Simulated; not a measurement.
All numbers below come from an electronic-structure code, DFT PBE, scalar-relativistic, plane waves, PAW. Settings: cutoff 420 eV, Γ-centred meshes spaced at most about 0.3 Å⁻¹, and about 0.25 Å⁻¹ or finer for metals (2π included), Gaussian smearing. No spin polarisation.

All energies are static (0 K, no zero-point motion).

Two relaxed structures of LaRu₂:

A. Space group Fd-3m (No. 227), cubic, a = 7.711 Å. Around La lie 12 Ru at 3.20 Å and 4 La at 3.34 Å; around Ru lie 6 Ru at 2.73 Å and 6 La at 3.20 Å.

B. Space group P6/mmm (No. 191), hexagonal, a = 4.182 Å, c = 4.531 Å. La has 12 Ru at 3.31 Å, 6 La at 4.18 Å and 2 La at 4.53 Å; Ru is surrounded by 3 Ru at 2.41 Å and 6 La at 3.31 Å.

Question: Which would you expect to be lower, and how large is the difference?

Answer: A is lower, by 118 meV/atom. A has the cubic Laves (C15) type, space group Fd-3m (No. 227), 19.1 Å³/atom and no gap on its mesh; B has the AlB2 type, space group P6/mmm (No. 191), 22.9 Å³/atom and no gap. Counting all near atoms (those within 1.25 times the shortest distance at each site; a plus sign parts nearer from farther groups), A has La 16, Ru 6+6 and B has La 12, Ru 3. The denser one is the lower, and pressure would at first widen the difference. Origin: A, reached from a Materials Project cell; B, invented.

Cells relaxed within their symmetry can be saddle points.
